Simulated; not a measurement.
# InAs (F-43m): further runs

The runs below take InAs through elastic constants, band structure, single point, equation of state, with LDA, PBE, PBEsol+D3(BJ).

All numbers are computed with an electronic-structure code; they aren't measurements. Logs are shortened: lines on timing, memory, paths and dates and some standing lists are left out, and cuts for length are marked.

**What was measured.**

From a printed reference work, data compilation, for a bulk crystal of InAs at 4.2 K: band gap 0.418 eV (direct).

How close the calculation comes is told below.

### Step 1. The structure

The structure is cubic, space group F-43m (No. 216). The conventional cell has a = 6.036 Å, b = 6.036 Å, c = 6.036 Å, α = 90.00°, β = 90.00°, γ = 90.00°. In (site symmetry -43m) is surrounded by 4 As at 2.61 Å. As (site symmetry -43m) is surrounded by 4 In at 2.61 Å.

### Step 2. Elastic constants, LDA

input.yaml reads:

```yaml
crystal:
  lattice:
    - [0.0, 3.018, 3.018]
    - [3.018, 0.0, 3.018]
    - [3.018, 3.018, 0.0]
  atoms:
    - { symbol: In, position: [0.0, 0.0, 0.0] }
    - { symbol: As, position: [0.75, 0.75, 0.75] }
hamiltonian:
  xc: lda
  pseudopotentials: { kind: paw }
kpoints:
  mp_grid: { grid: [7, 7, 7] }
scf:
  occupations: { method: fermi_dirac, width: 0.05 }
output:
  forces: true
  stress: true
elastic:
  mode: relaxed_ion
  stencil: two_point
```

Potentials or basis: built-in PAW.

Launch:

```sh
$ dft run input.yaml --threads 2 --pin off --max-ram 5120MiB --backend cpu --events-out ev --progress --plain --runs-dir out
```

The program printed:

```text
Warning: RAYON_NUM_THREADS=2 ignored (pool sized by the plan → 2); use --threads N
Engine: dft, aarch64-unknown-linux-gnu
Pseudopotentials: kind: paw
Pseudopotential: In, paw, valence charge 13, recommended cutoff 420 eV (normal), In.paw
Pseudopotential: As, paw, valence charge 15, recommended cutoff 420 eV (normal), As.paw
Functional definition: SPW92
  exchange = slater_x
  correlation = pw_c
Crystal: 2 atoms, lattice volume = 54.978 Å³
Basis set: ecut = 420 eV, 1067 PW (Γ)
Bands: 18, of which v1, the nominal top of the filled ones, is band 14 counted from 1 (13 counted from 0)
Symmetry: 24 space group operations
Space group: F-43m (ITA 216), of the structure as read, at distance tolerance 3.8e-5 Å
k-points: 20 of 343 (time reversal used)
Non-local potential: In, projectors of the file, l = 0: 2, l = 1: 2, l = 2: 2, l = 3: 2
Non-local potential: As, projectors of the file, l = 0: 2, l = 1: 2, l = 2: 3, l = 3: 1
PAW form: soft (Blöchl's): semilocal exchange-correlation on the pseudo side does not see the compensation charge
PAW frozen core: In, regenerated for the run's functional, and the local potential with it (the file was generated under x = pbe(κ = 0.804, μ = 0.2195149727645171), c = pbe(β = 0.06672455060314922))
PAW frozen core: As, regenerated for the run's functional, and the local potential with it (the file was generated under x = pbe(κ = 0.804, μ = 0.2195149727645171), c = pbe(β = 0.06672455060314922))
PAW one-centre angular grid: In, 590 points (default); XC on 64 Gauss nodes
PAW one-centre angular grid: As, 590 points (default); XC on 64 Gauss nodes
Initial density: superposition of atomic densities (neutral atoms: chi_scale 0, normalization atom), corrected by the library's trained network
Initial wavefunctions: pseudopotential atomic-orbital guess
Functional: x = slater, c = lda
SCF iter   1: F=—  HF=-10231.245116 eV  |F-HF|=—  |Δ(HF+E_count)|=         —  Δρ=6.93e-3  dr2=2.10e-2  ethr=1.77e-3  ⟨swp⟩=6.0  Hψ=1815  notcnv=0
preconditioner: auto → none  [insulator: Δε(μ)=0.778 eV  Ē_g=14.600 eV  σ=0.050 eV  W_gap=0.68  n_scr=14 (ndim 8)  ℏωp=21.2 eV  f_vac=0.106  D(μ)=0.08/eV (n_scr^D=0)  ε∞_Penn≈3.1]
SCF iter   2: F=—  HF=-10231.237412 eV  |F-HF|=—  |Δ(HF+E_count)|=   7.70e-3  Δρ=2.39e-3  dr2=1.44e-3  ethr=7.49e-5  ⟨swp⟩=3.0  Hψ=783  notcnv=0
SCF iter   3: F=—  HF=-10231.237207 eV  |F-HF|=—  |Δ(HF+E_count)|=   2.05e-4  Δρ=7.20e-4  dr2=1.96e-4  ethr=5.14e-6  ⟨swp⟩=3.0  Hψ=723  notcnv=0
SCF iter   4: F=—  HF=-10231.237173 eV  |F-HF|=—  |Δ(HF+E_count)|=   3.47e-5  Δρ=2.37e-4  dr2=1.94e-5  ethr=7.01e-7  ⟨swp⟩=2.2  Hψ=638  notcnv=0
SCF iter   5: F=—  HF=-10231.237169 eV  |F-HF|=—  |Δ(HF+E_count)|=   3.66e-6  Δρ=1.93e-5  dr2=1.62e-7  ethr=6.93e-8  ⟨swp⟩=2.6  Hψ=544  notcnv=0
SCF iter   6: F=—  HF=-10231.237166 eV  |F-HF|=—  |Δ(HF+E_count)|=   2.84e-6  Δρ=4.31e-6  dr2=1.04e-8  ethr=5.77e-10  ⟨swp⟩=2.4  Hψ=555  notcnv=0
SCF iter   7: F=—  HF=-10231.237166 eV  |F-HF|=—  |Δ(HF+E_count)|=  7.57e-10  Δρ=6.06e-7  dr2=1.26e-10  ethr=3.70e-11  ⟨swp⟩=2.0  Hψ=424  notcnv=0
SCF iter   8: F=—  HF=-10231.237166 eV  |F-HF|=—  |Δ(HF+E_count)|=  2.55e-11  Δρ=5.45e-8  dr2=6.07e-13  ethr=4.50e-13 (applied; sched 1.00e-12)  ⟨swp⟩=2.0  Hψ=617  notcnv=0
SCF iter   9: F=-10231.237166 eV  HF=-10231.237166 eV  |F-HF|=3.64e-12  |Δ(HF+E_count)|=  3.64e-12  Δρ=6.80e-9  dr2=1.18e-14  ethr=1.00e-12  ⟨swp⟩=4.8  Hψ=1313  notcnv=0
SCF 1 converged in 9 iterations: F = -10231.237166 eV  dr2 = 1.18e-14
[... 103 lines left out ...]
  E_local      = -3278.263688  (includes V_loc(G=0)·N_el)
  E_nonlocal   = -295.000756
  E_hartree    = 1581.389521
  E_xc         = -292.524169
  E_vxc        = -180.757974  (∫ρ·V_xc dr)
  E_paw        = -5769.776566  (= ΣΔE_a)
  E_vpaw       = -77.510771  (= ΣTr[D̂ρ^β])
  E_aug_tail   = 0.000035  (compensation charges beyond the density's cutoff)
  E_ewald      = -2527.799418
  E_core_change = 2.359766  (= ΣΔE_core)
  E_smearing   = -0.000662  (= −TS)
  E_closure    = 0.000000  (closes the sum)
  Σ components = -10231.237166   (vs F -10231.237166, Δ=0.00e0)
--- Forces (eV/Å), atoms counted from 1 ---
  atom   1  In    -0.00000000     0.00000000     0.00000000
  atom   2  As     0.00000000     0.00000000     0.00000000
  max |Σ_I F_I| component: 2.01e-16 eV/Å
--- Stress (GPa, compression-positive) ---
       -0.266154       0.000000       0.000000
        0.000000      -0.266154       0.000000
       -0.000000       0.000000      -0.266154
  P = ⅓ Tr σ = -0.2662 GPa (-2.662 kbar)
--- Band table (eV; the first three rows and the last of 20) ---
  k-point 0: bands = ["-27.5435", "-27.5435", "-27.5435", "-27.5352", "-27.5352", "-6.7423", "-6.7423", "-6.7423", "-6.6116", "-6.6116", "-4.3637", "7.1950", "7.6103", "7.6103", "7.6103", "11.4441", "11.4441", "11.4441"]
  k-point 1: bands = ["-27.5435", "-27.5435", "-27.5435", "-27.5352", "-27.5352", "-6.7706", "-6.7346", "-6.7346", "-6.6117", "-6.6117", "-4.1502", "5.3587", "7.3620", "7.3620", "8.6569", "11.6687", "11.7986", "11.7986"]
  k-point 2: bands = ["-27.5436", "-27.5434", "-27.5434", "-27.5352", "-27.5352", "-6.8285", "-6.7195", "-6.7195", "-6.6096", "-6.6096", "-3.5866", "3.3449", "6.9234", "6.9234", "8.6469", "12.2320", "12.2320", "13.0837"]
  k-point 19: bands = ["-27.5436", "-27.5434", "-27.5430", "-27.5352", "-27.5349", "-6.9109", "-6.6905", "-6.6683", "-6.6278", "-6.6033", "-2.3250", "1.8334", "4.3297", "5.2117", "10.7157", "12.1713", "13.0510", "14.0705"]
--- Elastic constants: 2 strain directions × 2 members + reference (group order 24) ---
  dense FFT box of the reference and of every strained cell: 30×30×30
  strains applied: 11, 23; error gains: componentwise 1.00 (the most a stress slope's error grows in a printed constant), spectral 1.73 (1 for all six strains in a standard setting)
  C = ∂σ_k/∂η_j (tension-positive GPa; Voigt order 11 22 33 23 13 12):
        82.483     47.110     47.110     -0.000     -0.000     -0.000
        47.110     82.483     47.110      0.000      0.000      0.000
        47.110     47.110     82.483      0.000      0.000     -0.000
         0.000     -0.000     -0.000     36.019     -0.000      0.000
         0.000      0.000     -0.000      0.000     36.019      0.000
        -0.000      0.000      0.000      0.000      0.000     36.019
  reference stress σ⁰ (GPa):      0.266      0.266      0.266     -0.000      0.000     -0.000
  C* (energy form; C + prestress term) asymmetry max|C*_kj − C*_jk| = 7.105e-15 GPa — a small one proves nothing (zero by symmetry where the batch's group is 432, −43m or m−3m); a large one is finite-difference/SCF noise where every solve meets its electron count
  moduli (Voigt/Reuss/Hill, GPa): K = 58.90/58.90/58.90   G = 28.69/25.46/27.07   E = 70.43   ν = 0.301
  mechanically stable: yes (min eigenvalue of sym C = 35.37 GPa)
  strain η (Voigt 11):  stress-route row diagonal C_11 = 82.48 GPa, energy-path curvature d²(F+E_count+ΔE)/dδ²/Ω₀ = 82.45 GPa
         δ    σ_11 (GPa)             F (eV)   n_scf  n_hpsi   n_pw
    -2.000e-3       0.1007      -10231.2372909       8   14180   1083   relax 0 steps, max|allowed force component| 3.04e-18 eV/Å
     2.000e-3       0.4307      -10231.2369193       5   11037   1089   relax 0 steps, max|allowed force component| 9.45e-17 eV/Å
  strain η (Voigt 23):  stress-route row diagonal C_44 = 36.02 GPa, energy-path curvature d²(F+E_count+ΔE)/dδ²/Ω₀ = 35.87 GPa
         δ    σ_23 (GPa)             F (eV)   n_scf  n_hpsi   n_pw
    -2.000e-3      -0.0720      -10231.2371371       2   11121   1086   relax 3 steps, max|allowed force component| 4.96e-7 eV/Å
     2.000e-3       0.0720      -10231.2371371       2   11135   1086   relax 2 steps, max|allowed force component| 1.79e-6 eV/Å
```

Run time: 23 s. Hardware: 2 threads of Arm Neoverse V1, shared host; peak memory 0.4 GiB.

What came out:

* Free energy: -10231.2372 eV
* Pressure: -0.3 GPa
* Band gap on the k mesh: none (metal or under the smearing width)
* Elastic constants C11, C12, C44: 82, 47, 36 GPa
* Voigt bulk modulus: 59 GPa

Levels at points of the mesh, in eV from the Fermi level:
```csv
k point,band 12,band 13,band 14,band 15,band 16,band 17
"(0.00, 0.00, 0.00)",-0.45,-0.04,-0.04,-0.04,3.79,3.79
```

Elastic tensor in Voigt notation (GPa, in the Cartesian axes of the cell as first typed):
```
82 47 47  0  0  0
47 82 47  0  0  0
47 47 82  0  0  0
 0  0  0 36  0  0
 0  0  0  0 36  0
 0  0  0  0  0 36
```

Caveat: elastic constants of metals need much finer meshes, so these are rough; the PAW data sets come from PBE, with cores solved anew for the run's functional, which leaves a small shift of forces and pressure; this crystal is a semiconductor, whose small gap the functional closes, so the metal is an error of the method.

### Step 3. Band structure, PBE, spin-orbit coupling, no magnetisation

input.yaml reads:

```yaml
crystal:
  lattice:
    - [0.0, 3.018, 3.018]
    - [3.018, 0.0, 3.018]
    - [3.018, 3.018, 0.0]
  atoms:
    - { symbol: In, position: [0.0, 0.0, 0.0] }
    - { symbol: As, position: [0.75, 0.75, 0.75] }
hamiltonian:
  xc: pbe
  pseudopotentials: { kind: paw_fr }
magnetization:
  noncollinear: true
  spin_orbit: true
kpoints:
  mp_grid: { grid: [8, 8, 8] }
  band_path:
    path:
      - [[0.0, 0.0, 0.0], [0.5, 0.0, 0.5], [0.5, 0.25, 0.75], [0.375, 0.375, 0.75], [0.0, 0.0, 0.0], [0.5, 0.5, 0.5], [0.625, 0.25, 0.625], [0.5, 0.25, 0.75], [0.5, 0.5, 0.5], [0.375, 0.375, 0.75]]
      - [[0.625, 0.25, 0.625], [0.5, 0.0, 0.5]]
    npoints: 14
scf:
  occupations: { method: fermi_dirac, width: 0.05 }
  n_extra_bands: 6
output:
  forces: true
  stress: true
  eigenvalues: true
  fatbands: false
```

Potentials or basis: built-in PAW.

Launch:

```sh
$ dft run input.yaml --threads 2 --pin off --max-ram 5120MiB --backend cpu --events-out ev --progress --plain --runs-dir out
```

The program printed:

```text
Warning: RAYON_NUM_THREADS=2 ignored (pool sized by the plan → 2); use --threads N
scf.n_extra_bands = 6 over 28 filled bands (N_el = 28.0): the run solves 34 bands
[... 1 set-up line as earlier in the session ...]
Pseudopotentials: kind: paw_fr
Pseudopotential: In, paw_fr, valence charge 13, recommended cutoff 420 eV (normal), In.paw#standard-fr
Pseudopotential: As, paw_fr, valence charge 15, recommended cutoff 420 eV (normal), As.paw#standard-fr
Functional definition: PBE
  parameter kappa = 0.804
  parameter beta = 0.06672455060314922
  exchange = pbe_x(kappa = kappa, mu = beta*pi^2/3)
  correlation = pbe_c(beta = beta)
non-collinear run that drives no moment, with spin-orbit: no starting moment large enough to seed its density (crystal.atoms[].spin), no starting occupations that ask for one, no magnetisation constraint and no magnetic field, so the semilocal B_xc is pinned to zero
Crystal: 2 atoms, lattice volume = 54.978 Å³
Basis set: ecut = 420 eV, 1067 PW (Γ), exchange–correlation on 60×60×60 points (8 copies of the dense FFT grid, shifted against one another)
[... 39 lines left out ...]
  E_nonlocal   = -302.914411
  E_hartree    = 1582.447033
  E_xc         = -294.892722
  E_vxc        = -179.034761  (∫ρ·V_xc dr)
  E_paw        = -5993.285155  (= ΣΔE_a)
  E_vpaw       = -72.714272  (= ΣTr[D̂ρ^β])
  E_aug_tail   = 0.000035  (compensation charges beyond the density's cutoff)
  E_ewald      = -2527.799418
  E_smearing   = -0.000416  (= −TS)
  E_closure    = 0.000000  (closes the sum)
  Σ components = -10456.465225   (vs F -10456.465225, Δ=0.00e0)
--- Forces (eV/Å), atoms counted from 1 ---
  atom   1  In    -0.00000000     0.00000000    -0.00000000
  atom   2  As     0.00000000    -0.00000000     0.00000000
  max |Σ_I F_I| component: 2.37e-16 eV/Å
--- Stress (GPa, compression-positive) ---
        4.235175       0.000000      -0.000000
       -0.000000       4.235175       0.000000
       -0.000000       0.000000       4.235175
  P = ⅓ Tr σ = 4.2352 GPa (42.352 kbar)
--- Band table (eV; the first three rows and the last of 29) ---
  k-point 0: bands = ["-27.4835", "-27.4835", "-27.4835", "-27.4835", "-26.7599", "-26.7599", "-26.7548", "-26.7548", "-26.7548", "-26.7548", "-6.9255", "-6.9255", "-6.9255", "-6.9255", "-6.1346", "-6.1346", "-6.0466", "-6.0466", "-6.0466", "-6.0466", "-3.9763", "-3.9763", "7.6850", "7.6850", "7.7541", "7.7541", "8.0338", "8.0338", "8.0338", "8.0338", "11.5206", "11.5206", "11.9895", "11.9895"]
  k-point 1: bands = ["-27.4835", "-27.4834", "-27.4834", "-27.4834", "-26.7598", "-26.7598", "-26.7549", "-26.7549", "-26.7548", "-26.7548", "-6.9295", "-6.9295", "-6.9277", "-6.9206", "-6.1387", "-6.1387", "-6.0545", "-6.0545", "-6.0461", "-6.0375", "-3.8123", "-3.8123", "6.0359", "6.0359", "7.6032", "7.6032", "7.8372", "7.8470", "9.0415", "9.0415", "11.8279", "11.8279", "12.1303", "12.1303"]
  k-point 2: bands = ["-27.4835", "-27.4834", "-27.4834", "-27.4834", "-26.7598", "-26.7598", "-26.7549", "-26.7549", "-26.7548", "-26.7546", "-6.9401", "-6.9401", "-6.9262", "-6.9162", "-6.1474", "-6.1474", "-6.0697", "-6.0697", "-6.0361", "-6.0238", "-3.3642", "-3.3642", "4.2163", "4.2163", "7.2178", "7.2178", "7.4578", "7.4699", "9.1796", "9.1796", "12.4097", "12.4097", "12.6849", "12.6879"]
  k-point 28: bands = ["-27.4834", "-27.4834", "-27.4833", "-27.4831", "-26.7596", "-26.7596", "-26.7548", "-26.7546", "-26.7546", "-26.7546", "-7.0205", "-6.9494", "-6.8925", "-6.8805", "-6.2560", "-6.1001", "-6.0656", "-6.0485", "-6.0222", "-6.0163", "-1.8917", "-1.8866", "2.1851", "2.2430", "4.8958", "4.9617", "4.9957", "5.0932", "12.0535", "12.2188", "12.2349", "12.2514", "12.7977", "13.0568"]
```

Run time: 21 s. Hardware: 2 threads of Arm Neoverse V1, shared host; peak memory 0.56 GiB.

What came out:

| Item | Value |
| --- | --- |
| Free energy | -10456.4652 eV |
| Pressure | 4.2 GPa |
| Band gap on the k mesh | none (metal or under the smearing width) |

Levels at the corners of the path, in eV from the Fermi level:
| point | band 26 | band 27 | band 28 | band 29 | band 30 | band 31 |
| --- | --- | --- | --- | --- | --- | --- |
| Γ | -0.29 | -0.01 | -0.01 | -0.01 | -0.01 | 3.47 |
| X | -2.47 | -2.47 | -2.47 | 1.42 | 1.42 | 1.95 |
| W | -3.09 | -3.05 | -2.95 | 4.01 | 4.17 | 4.19 |
| K | -3.42 | -2.09 | -2.09 | 1.99 | 1.99 | 4.13 |
| Γ | -0.29 | -0.01 | -0.01 | -0.01 | -0.01 | 3.47 |
| L | -1.25 | -1.00 | -1.00 | 0.84 | 0.84 | 4.47 |
| U | -3.42 | -2.09 | -2.09 | 1.99 | 1.99 | 4.13 |
| W | -3.09 | -3.05 | -2.95 | 4.01 | 4.17 | 4.19 |
| L | -1.25 | -1.00 | -1.00 | 0.84 | 0.84 | 4.47 |
| K | -3.42 | -2.09 | -2.09 | 1.99 | 1.99 | 4.13 |
| U | -3.42 | -2.09 | -2.09 | 1.99 | 1.99 | 4.13 |
| X | -2.47 | -2.47 | -2.47 | 1.42 | 1.42 | 1.95 |

Caveat: this crystal is a semiconductor, whose small gap the functional closes, so the metal is an error of the method.

### Step 4. Single point, PBEsol+D3(BJ), 25.84 Å³/atom (volume scaled by 0.94)

input.yaml reads:

```yaml
crystal:
  lattice:
    - [0.0, 2.9563908761, 2.9563908761]
    - [2.9563908761, 0.0, 2.9563908761]
    - [2.9563908761, 2.9563908761, 0.0]
  atoms:
    - { symbol: In, position: [0.0, 0.0, 0.0] }
    - { symbol: As, position: [0.75, 0.75, 0.75] }
hamiltonian:
  xc: pbesol
  pseudopotentials: { kind: paw }
  dispersion: d3bj
kpoints:
  mp_grid: { grid: [8, 8, 8] }
scf:
  occupations: { method: fermi_dirac, width: 0.05 }
output:
  forces: true
  stress: true
  eigenvalues: true
  write_density: true
  write_potential: true
  elf: true
  volumetric_format: npy
```

Potentials or basis: built-in PAW.

Launch:

```sh
$ dft run input.yaml --threads 2 --pin off --max-ram 5120MiB --backend cpu --events-out ev --progress --plain --runs-dir out
```

The program printed:

```text
Warning: RAYON_NUM_THREADS=2 ignored (pool sized by the plan → 2); use --threads N
[... 4 set-up lines as earlier in the session ...]
Functional definition: PBEsol
  exchange = pbesol_x
  correlation = pbesol_c
Crystal: 2 atoms, lattice volume = 51.679 Å³
Basis set: ecut = 420 eV, 965 PW (Γ), exchange–correlation on 60×60×60 points (8 copies of the dense FFT grid, shifted against one another)
Bands: 18, of which v1, the nominal top of the filled ones, is band 14 counted from 1 (13 counted from 0)
[... 1 set-up line as earlier in the session ...]
Space group: F-43m (ITA 216), of the structure as read, at distance tolerance 3.7e-5 Å
k-points: 29 of 512 (time reversal used)
[... 1 set-up line as earlier in the session ...]
[... 38 lines left out ...]
  E_disp       = -0.674956  (pairwise vdW)
  E_core_change = 1.202331  (= ΣΔE_core)
  E_smearing   = -0.000492  (= −TS)
  E_closure    = 0.000000  (closes the sum)
  Σ components = -10339.418941   (vs F -10339.418941, Δ=0.00e0)
--- Forces (eV/Å), atoms counted from 1 ---
  atom   1  In    -0.00000000     0.00000000     0.00000000
  atom   2  As     0.00000000     0.00000000    -0.00000000
  max |Σ_I F_I| component: 2.22e-16 eV/Å
--- Stress (GPa, compression-positive) ---
        3.895670       0.000000      -0.000000
       -0.000000       3.895670       0.000000
       -0.000000       0.000000       3.895670
  P = ⅓ Tr σ = 3.8957 GPa (38.957 kbar)
--- Band table (eV; the first three rows and the last of 29) ---
  k-point 0: bands = ["-26.4552", "-26.4552", "-26.4552", "-26.4450", "-26.4450", "-5.8509", "-5.8509", "-5.8509", "-5.6913", "-5.6913", "-3.7067", "8.6481", "8.6481", "8.6481", "8.6986", "12.5380", "12.5380", "12.5380"]
  k-point 1: bands = ["-26.4552", "-26.4552", "-26.4552", "-26.4449", "-26.4449", "-5.8798", "-5.8434", "-5.8434", "-5.6916", "-5.6916", "-3.5219", "6.7558", "8.4302", "8.4302", "9.9053", "12.7331", "12.8460", "12.8460"]
  k-point 2: bands = ["-26.4553", "-26.4551", "-26.4551", "-26.4449", "-26.4449", "-5.9425", "-5.8272", "-5.8272", "-5.6902", "-5.6902", "-3.0164", "4.7808", "8.0079", "8.0079", "9.9879", "13.3009", "13.3009", "13.9394"]
  k-point 28: bands = ["-26.4552", "-26.4552", "-26.4546", "-26.4449", "-26.4445", "-6.0608", "-5.7858", "-5.7569", "-5.7120", "-5.6821", "-1.3091", "2.6325", "5.3688", "5.4333", "12.8785", "13.1183", "13.7563", "14.6596"]
```

rho_z.tsv:

```text
# z_ang	rho[e/angstrom^3]
# format = dft-planar-average/11
# lattice	0.000000000	2.956390876	2.956390876
# lattice	2.956390876	0.000000000	2.956390876
# lattice	2.956390876	2.956390876	0.000000000
# sites	2
# site	49	0.000000000	0.000000000	0.000000000
# site	33	4.434586314	4.434586314	4.434586314
0.000000	8.903234e-1
0.139366	8.276259e-1
0.278731	7.131824e-1
0.418097	5.709387e-1
0.557462	4.281983e-1
0.696828	3.057172e-1
[... 22 lines left out ...]
3.902237	8.656586e-1
4.041602	8.954890e-1
```

v_z.tsv:

```text
# z_ang	v_es[eV]	v_tot[eV]
# format = dft-planar-average/11
# xc	pbesol
# density_cutoff_ev	1680
# datasets	In=:simpson_from_first_knot:soft:shift=-803670	As=:simpson_from_first_knot:soft:shift=-1129921
# lattice	0.000000000	2.956390876	2.956390876
# lattice	2.956390876	0.000000000	2.956390876
# lattice	2.956390876	2.956390876	0.000000000
# sites	2
# site	49	0.000000000	0.000000000	0.000000000
# site	33	4.434586314	4.434586314	4.434586314
0.000000	5.329373e-1	-1.152152e1
0.139366	1.378069e0	-1.028891e1
0.278731	2.261801e0	-8.896041e0
0.418097	3.214316e0	-7.326277e0
0.557462	4.322181e0	-5.513322e0
0.696828	5.578998e0	-3.500805e0
[... 22 lines left out ...]
3.902237	-3.427232e-1	-1.277160e1
4.041602	-1.182083e-1	-1.242692e1
```

Wall time 1.8 s (2 threads of Arm Neoverse V1, shared host); peak memory 0.34 GiB.

Results:

| Item | Value |
| --- | --- |
| Free energy | -10339.4189 eV |
| Pressure | 3.9 GPa |
| Band gap on the k mesh | none (metal or under the smearing width) |

Caveat: pairwise dispersion overbinds metals, which lowers pressure and volume; the PAW data sets come from PBE, with cores solved anew for the run's functional, which leaves a small shift of forces and pressure.

(Part 1 of 2 ends here.)
